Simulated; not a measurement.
# SiO2 (P3_121): band structure with r2SCAN

Aim: the band structure of SiO2 with r2SCAN.

All numbers are computed with an electronic-structure code; they aren't measurements. Logs are shortened: lines on timing, memory, paths and dates and some standing lists are left out, and cuts for length are marked.

### 1 Starting point

Symmetry: P3_121, No. 152, trigonal system. The conventional cell has a = 4.915 Å, b = 4.915 Å, c = 5.431 Å, α = 90.00°, β = 90.00°, γ = 120.00°. Si (site symmetry 2) is surrounded by 4 O at 1.61 to 1.62 Å. O (site symmetry 1) is surrounded by 2 Si at 1.61 to 1.62 Å.

The cell comes from a database or a generator and needn't be the stable form of this composition.

### 2 Band structure, r2SCAN

File input.yaml:

```yaml
crystal:
  lattice:
    - [4.9149661767, 0.0, 0.0]
    - [-2.4574830884, 4.2564855678, 0.0]
    - [0.0, 0.0, 5.43130114]
  atoms:
    - { symbol: Si, position: [0.46891141, 0.0, 0.3333333333] }
    - { symbol: Si, position: [0.0, 0.46891141, 0.6666666667] }
    - { symbol: Si, position: [0.53108859, 0.53108859, 0.0] }
    - { symbol: O, position: [0.85582882, 0.58660571, 0.8817756867] }
    - { symbol: O, position: [0.73077689, 0.14417118, 0.5484423533] }
    - { symbol: O, position: [0.41339429, 0.26922311, 0.21510902] }
    - { symbol: O, position: [0.14417118, 0.73077689, 0.4515576467] }
    - { symbol: O, position: [0.58660571, 0.85582882, 0.1182243133] }
    - { symbol: O, position: [0.26922311, 0.41339429, 0.78489098] }
hamiltonian:
  xc: r2scan
  pseudopotentials: { kind: paw }
kpoints:
  mp_grid: { grid: [6, 6, 5] }
  band_path:
    path:
      - [[0.0, 0.0, 0.0], [0.5, 0.0, 0.0], [0.3333333333, 0.3333333333, 0.0], [0.0, 0.0, 0.0], [0.0, 0.0, 0.5], [0.5, 0.0, 0.5], [0.3333333333, 0.3333333333, 0.5], [0.0, 0.0, 0.5]]
      - [[0.5, 0.0, 0.5], [0.5, 0.0, 0.0]]
      - [[0.3333333333, 0.3333333333, 0.0], [0.3333333333, 0.3333333333, 0.5]]
    npoints: 10
scf:
  occupations: { method: fermi_dirac, width: 0.05 }
  n_extra_bands: 22
output:
  forces: true
  stress: true
  eigenvalues: true
  fatbands: true
  write_density: true
  write_potential: true
  elf: true
  volumetric_format: npy
```

Potentials or basis: built-in PAW.

Launch:

```bash
> dft run input.yaml --threads 4 --pin off --max-ram 11264MiB --backend cpu --events-out ev --progress --plain --runs-dir out
```

Standard output:

```text
Warning: RAYON_NUM_THREADS=4 ignored (pool sized by the plan → 4); use --threads N
scf.n_extra_bands = 22 over 24 filled bands (N_el = 48.0): the run solves 46 bands
Engine: dft, aarch64-unknown-linux-gnu
Pseudopotentials: kind: paw
Pseudopotential: Si, paw, valence charge 4, recommended cutoff 500 eV (meta_gga), Si.paw
Pseudopotential: O, paw, valence charge 6, recommended cutoff 500 eV (meta_gga), O.paw
Functional definition: r2SCAN
  parameter k0 = 0.174
  parameter k1 = 0.065
  parameter a1 = 4.9479
  exchange = r2scan_x(k0 = k0, k1 = k1, a1 = a1)
  correlation = r2scan_c
Crystal: 9 atoms, lattice volume = 113.625 Å³
Basis set: ecut = 500 eV, 2869 PW (Γ), exchange–correlation on 144×144×160 points (64 copies of the dense FFT grid, shifted against one another)
Bands: 46, of which v1, the nominal top of the filled ones, is band 24 counted from 1 (23 counted from 0)
Symmetry: 6 space group operations
Space group: P3121 (ITA 152), of the structure as read, at distance tolerance 4.8e-5 Å
k-points: 27 of 180 (time reversal used)
Non-local potential: Si, projectors of the file, l = 0: 2, l = 1: 2, l = 2: 2
Non-local potential: O, projectors of the file, l = 0: 2, l = 1: 2, l = 2: 1
PAW form: soft (Blöchl's): semilocal exchange-correlation on the pseudo side does not see the compensation charge
PAW frozen core: Si, regenerated for the run's functional (the file was generated under x = pbe(κ = 0.804, μ = 0.2195149727645171), c = pbe(β = 0.06672455060314922))
PAW frozen core: O, regenerated for the run's functional (the file was generated under x = pbe(κ = 0.804, μ = 0.2195149727645171), c = pbe(β = 0.06672455060314922))
PAW one-centre angular grid: Si, 302 points (default); XC on 160 Gauss nodes
PAW one-centre angular grid: O, 302 points (default); XC on 160 Gauss nodes
Initial density: superposition of atomic densities (neutral atoms: chi_scale 0, normalization atom), corrected by the library's trained network
Initial wavefunctions: pseudopotential atomic-orbital guess
Functional: x = r2scan, c = r2scan; τ floored in thin density (d = 2e-4 eV/Å³)
SCF iter   1: F=—  HF=-5340.039883 eV  |F-HF|=—  |Δ(HF+E_count)|=         —  Δρ=6.88e-3  dr2=5.42e-2  dr2_τ=7.86e-1  ethr=1.77e-3  ⟨swp⟩=6.0  Hψ=6504  notcnv=0  defer=242
preconditioner: auto → Resta (q_TF=auto, 2.363 Å⁻¹)  ε∞=2.3  [insulator: Δε(μ)=6.629 eV  Ē_g=21.258 eV  σ=0.050 eV  W_gap=1.00  n_scr=22 (ndim 8)  ℏωp=24.1 eV  f_vac=0.112  D(μ)=0.00/eV (n_scr^D=0)  ε∞_Penn≈2.3]
SCF iter   2: F=—  HF=-5340.292333 eV  |F-HF|=—  |Δ(HF+E_count)|=   2.52e-1  Δρ=4.64e-3  dr2=1.69e-2  dr2_τ=1.17e-3  ethr=1.13e-4  ⟨swp⟩=2.9  Hψ=2394  notcnv=0  defer=418
SCF iter   3: F=—  HF=-5340.289712 eV  |F-HF|=—  |Δ(HF+E_count)|=   2.62e-3  Δρ=5.51e-4  dr2=1.50e-4  dr2_τ=1.44e-4  ethr=3.52e-5  ⟨swp⟩=2.0  Hψ=1486  notcnv=0  defer=418
SCF iter   4: F=—  HF=-5340.289796 eV  |F-HF|=—  |Δ(HF+E_count)|=   8.46e-5  Δρ=2.15e-4  dr2=2.71e-5  dr2_τ=2.27e-6  ethr=3.13e-7  ⟨swp⟩=2.0  Hψ=1472  notcnv=0  defer=418
SCF iter   5: F=—  HF=-5340.289796 eV  |F-HF|=—  |Δ(HF+E_count)|=   8.84e-8  Δρ=8.89e-5  dr2=8.00e-6  dr2_τ=5.00e-7  ethr=5.64e-8  ⟨swp⟩=2.0  Hψ=1458  notcnv=0  defer=418
SCF iter   6: F=—  HF=-5340.289797 eV  |F-HF|=—  |Δ(HF+E_count)|=   3.95e-7  Δρ=5.18e-5  dr2=2.82e-6  dr2_τ=4.71e-8  ethr=1.67e-8  ⟨swp⟩=1.3  Hψ=939  notcnv=0  defer=418
SCF iter   7: F=—  HF=-5340.289797 eV  |F-HF|=—  |Δ(HF+E_count)|=   4.80e-8  Δρ=1.44e-5  dr2=2.09e-7  dr2_τ=4.52e-9  ethr=5.86e-9  ⟨swp⟩=2.9  Hψ=1535  notcnv=0  defer=418
SCF iter   8: F=-5340.289797 eV  HF=-5340.289797 eV  |F-HF|=5.00e-10  |Δ(HF+E_count)|=   1.20e-8  Δρ=1.20e-6  dr2=1.41e-9  dr2_τ=4.18e-11  ethr=2.08e-10  ⟨swp⟩=16.9  Hψ=9900  notcnv=0
SCF 1 converged in 8 iterations: F = -5340.289797 eV  dr2 = 1.41e-9
NSCF: frozen V_eff on 93 k-points
SCF converged after 8 iterations
Free energy (F): -5340.289797 eV
Harris-Foulkes:  -5340.289797 eV  (|F-HF|=5.00e-10)
Internal energy: -5340.289797 eV  (E = F + TS)
E sigma→0 (E₀):  -5340.289797 eV
Fermi energy:    5.420815 eV
--- Per-component energies (eV) ---
  E_band       = -242.101128
  E_kinetic    = 1215.443802
  E_local      = -2955.519876  (includes V_loc(G=0)·N_el)
  E_nonlocal   = 353.933695
  E_hartree    = 1063.684678
  E_xc         = -600.437350
  E_vxc        = -794.685334  (∫ρ·V_xc dr)
  E_paw        = -2525.598751  (= ΣΔE_a)
  E_vpaw       = -238.544196  (= ΣTr[D̂ρ^β])
  E_aug_tail   = 0.006485  (compensation charges beyond the density's cutoff)
  E_vtau       = 49.896168  (kinetic-family band-sum trace: ∫τ·v_τ [+ j·A + Jᵃ·Aᵃ] dr)
  E_ewald      = -1891.381536
  E_core_change = -0.420944  (= ΣΔE_core)
  E_smearing   = -0.000000  (= −TS)
  E_closure    = -0.000000  (closes the sum)
  Σ components = -5340.289797   (vs F -5340.289797, Δ=0.00e0)
--- Forces (eV/Å), atoms counted from 1 ---
  atom   1  Si     0.00291763     0.00000000     0.00000000
  atom   2  Si    -0.00145881     0.00252674    -0.00000000
  atom   3  Si    -0.00145881    -0.00252674     0.00000000
  atom   4  O     -0.00572954     0.01413941     0.00967419
  atom   5  O      0.01510986    -0.00210778     0.00967419
  atom   6  O     -0.00938032    -0.01203163     0.00967419
  atom   7  O     -0.00938032     0.01203163    -0.00967419
  atom   8  O      0.01510986     0.00210778    -0.00967419
  atom   9  O     -0.00572954    -0.01413941    -0.00967419
  max |Σ_I F_I| component: 4.86e-17 eV/Å
--- Stress (GPa, compression-positive) ---
        0.121775       0.000000      -0.000000
        0.000000       0.121775       0.000000
       -0.000000       0.000000      -0.194607
  P = ⅓ Tr σ = 0.0163 GPa (0.163 kbar)
--- Band table (eV; the first three rows and the last of 27) ---
  k-point 0: bands = ["-18.3285", "-16.8304", "-16.8304", "-16.1981", "-16.1718", "-16.1718", "-6.2505", "-6.2505", "-3.4390", "-3.3867", "-3.2223", "-3.2223", "-0.9330", "-0.9330", "-0.6863", "-0.4316", "0.5498", "0.5498", "0.5739", "1.0178", "1.0178", "1.3371", "1.7352", "1.7352", "8.6365", "12.1244", "12.1244", "12.6399", "12.6399", "13.9533", "14.6330", "15.2259", "15.6292", "15.6292", "16.3451", "16.3451", "17.2314", "17.9200", "17.9735", "17.9735", "18.0639", "18.0639", "19.7272", "19.7272", "21.0009", "21.6302"]
  k-point 1: bands = ["-18.2509", "-17.2625", "-16.4662", "-16.1976", "-16.1840", "-16.1586", "-6.9092", "-5.4323", "-3.5937", "-3.4639", "-3.4271", "-2.9178", "-1.0138", "-0.7479", "-0.6325", "-0.2998", "0.3642", "0.4701", "0.5448", "0.6461", "1.0063", "1.4375", "1.7705", "1.9160", "9.0363", "12.0329", "12.0745", "12.1637", "13.0256", "13.9078", "14.2057", "15.2472", "15.3415", "15.5448", "16.2017", "16.7524", "17.0202", "17.4205", "18.0207", "18.1942", "18.3383", "18.4517", "19.2981", "20.2694", "20.8343", "20.9019"]
  k-point 2: bands = ["-18.0267", "-17.6823", "-16.2543", "-16.1960", "-16.1919", "-16.1496", "-7.2774", "-4.6187", "-3.9756", "-3.5817", "-3.5521", "-2.6776", "-0.8547", "-0.6510", "-0.5864", "-0.0849", "0.1202", "0.1861", "0.3229", "0.5174", "0.8543", "1.6830", "1.9072", "1.9222", "10.0375", "11.2263", "11.8305", "12.3239", "13.0625", "13.4741", "14.4168", "14.8111", "14.8279", "15.8998", "16.1250", "16.8032", "16.9241", "17.1570", "17.6960", "18.5361", "18.5437", "18.7355", "19.3177", "20.3429", "20.8756", "20.9885"]
  k-point 26: bands = ["-17.7415", "-17.2318", "-17.0199", "-16.2846", "-16.2449", "-16.2163", "-5.9435", "-5.4561", "-4.5562", "-3.2412", "-2.9984", "-2.9736", "-1.2516", "-0.8074", "-0.7809", "0.0330", "0.0657", "0.0980", "0.9562", "0.9582", "1.1291", "1.3580", "1.4038", "1.6008", "11.9216", "12.3151", "12.6066", "12.9884", "13.0082", "13.0188", "13.9274", "14.0436", "14.5800", "14.6027", "14.8851", "15.1800", "16.5545", "17.0758", "17.7847", "19.0588", "19.4721", "19.8972", "20.1438", "20.5034", "20.8260", "21.0335"]
```

It took 26 s on 4 threads of Arm Neoverse V2, shared host; peak memory 0.8 GiB.

What came out:

```
Free energy             : -5340.2898 eV
Pressure                : 0.0 GPa
Largest force           : 0.018 eV/Å
Band gap on the k mesh  : 6.60 eV, indirect (least direct gap 6.90 eV)
Band gap along the path : 6.60 eV, indirect (least direct gap 6.88 eV)
```

Forces on the atoms (eV/Å):
```
Si   0.003  0.000  0.000
Si  -0.001  0.003  0.000
Si  -0.001 -0.003  0.000
O   -0.006  0.014  0.010
O    0.015 -0.002  0.010
O   -0.009 -0.012  0.010
O   -0.009  0.012 -0.010
O    0.015  0.002 -0.010
O   -0.006 -0.014 -0.010
```

Stress tensor (GPa, compression positive):
```
 0.12  0.00  0.00
 0.00  0.12  0.00
 0.00  0.00 -0.19
```

Levels at the corners of the path, in eV from the valence-band top:
```tsv
point	band 21	band 22	band 23	band 24	band 25	band 26	band 27	band 28
Γ	-1.02	-0.70	-0.30	-0.30	6.60	10.09	10.09	10.60
M	-1.03	-0.78	-0.27	-0.04	8.98	9.70	10.52	10.54
K	-1.22	-0.44	-0.44	0.00	9.64	9.64	10.17	11.32
Γ	-1.02	-0.70	-0.30	-0.30	6.60	10.09	10.09	10.60
A	-1.20	-0.22	-0.22	-0.09	8.60	8.60	9.75	10.61
L	-0.89	-0.85	-0.60	-0.18	9.79	10.20	10.34	10.55
H	-0.94	-0.77	-0.58	-0.58	9.93	10.53	10.53	10.90
A	-1.20	-0.22	-0.22	-0.09	8.60	8.60	9.75	10.61
L	-0.89	-0.85	-0.60	-0.18	9.79	10.20	10.34	10.55
M	-1.03	-0.78	-0.27	-0.04	8.98	9.70	10.52	10.54
K	-1.22	-0.44	-0.44	0.00	9.64	9.64	10.17	11.32
H	-0.94	-0.77	-0.58	-0.58	9.93	10.53	10.53	10.90
```

Caveat: the PAW data sets come from PBE, with cores solved anew for the run's functional, which leaves a small shift of forces and pressure.
